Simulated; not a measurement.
# KCl: how the settings move a single-point run

How sensitive is a single-point run of KCl to its settings? A reference run comes first, then one run with altered input.

Method: reference: DFT, r2SCAN, all-electron LAPW, scalar-relativistic.

### Step 1. The starting structure

The structure is cubic, space group Pm-3m (No. 221). The conventional cell has a = 3.634 Å, b = 3.634 Å, c = 3.634 Å, α = 90.00°, β = 90.00°, γ = 90.00°. Around K (site symmetry m-3m) lie 8 Cl at 3.15 Å. Cl (site symmetry m-3m) has 8 K at 3.15 Å as nearest neighbours.

Coordinates:

```xyz
2
Lattice="3.6340 0.0000 0.0000 0.0000 3.6340 0.0000 0.0000 0.0000 3.6340" Properties=species:S:1:pos:R:3 pbc="T T T"
K     0.0000    0.0000    0.0000
Cl    1.8170    1.8170    1.8170
```

### Step 2. Reference

Input file input.yaml:

```yaml
crystal:
  lattice:
    - [3.634, 0.0, 0.0]
    - [0.0, 3.634, 0.0]
    - [0.0, 0.0, 3.634]
  atoms:
    - { symbol: K, position: [0.0, 0.0, 0.0] }
    - { symbol: Cl, position: [0.5, 0.5, 0.5] }
kpoints:
  mp_grid: { grid: [7, 7, 7] }
  band_path:
    path:
      - [0.0, 0.0, 0.0]
      - [0.0, 0.5, 0.0]
      - [0.5, 0.5, 0.0]
      - [0.0, 0.0, 0.0]
      - [0.5, 0.5, 0.5]
      - [0.0, 0.5, 0.0]
      - [0.5, 0.5, 0.5]
      - [0.5, 0.5, 0.0]
    npoints: 5
scf:
  occupations: { method: fermi_dirac, width: 0.01 }
hamiltonian:
  xc: r2scan
  pseudopotentials: { kind: all_electron, lapw: { basis_error: 0.001 } }
output:
  forces: true
  stress: true
  eigenvalues: true
```

Command:

```
dft run input.yaml --threads 1 --pin off --max-ram 2048MiB --backend cpu --events-out ev --progress --plain --runs-dir out
```

### Step 3. Changing settings: mp_grid.grid [9, 9, 9], lower_state_search off

Edit input.yaml of step 2 so:

```diff
@@ -9,3 +9,3 @@
 kpoints:
-  mp_grid: { grid: [7, 7, 7] }
+  mp_grid: { grid: [9, 9, 9] }
   band_path:
@@ -23,2 +23,3 @@
   occupations: { method: fermi_dirac, width: 0.01 }
+  lower_state_search: "off"
 hamiltonian:
```

**Question.** What will these runs give? Wanted: for each run, ending; energy change; pressure; gap; force.

The runs gave:

| run | ending | energy change | pressure (GPa) | gap (eV) | force (eV/Å) | cycles | time |
| --- | --- | --- | --- | --- | --- | --- | --- |
| reference | converged | 0 | 3.3 | 6.43 | 0.00 | 6 | 9 s |
| 1: mp_grid.grid [9, 9, 9], lower_state_search off | converged | 0.0 meV/atom | 3.3 | 6.42 | 0.00 | 6 | 11 s |

Residual by cycle in the longest SCF loop of each run; runs are numbered as in the table. The quantity is the density residual dr2, in eV.

| cycle | reference | run 1 |
| --- | --- | --- |
| 1 | 0.399 | 0.399 |
| 2 | 0.0278 | 0.0278 |
| 3 | 0.00585 | 0.00585 |
| 4 | 4.3e-6 | 4.3e-6 |
| 5 | 1.4e-7 | 1.4e-7 |
| 6 | 3.1e-9 | 3.1e-9 |

Changing the k-point mesh and search for lower states leaves the energy as it was (0.0 meV/atom).

These are semilocal Kohn-Sham gaps, which aren't the measured quantity. Such gaps usually fall short of the measured ones.

Of two timed runs behind this (inputs of 2 atoms), the shorter took 9 s of wall time and the longer 11 s, on one thread of Arm Neoverse N1. The hosts were shared with other jobs. The program was a development build.
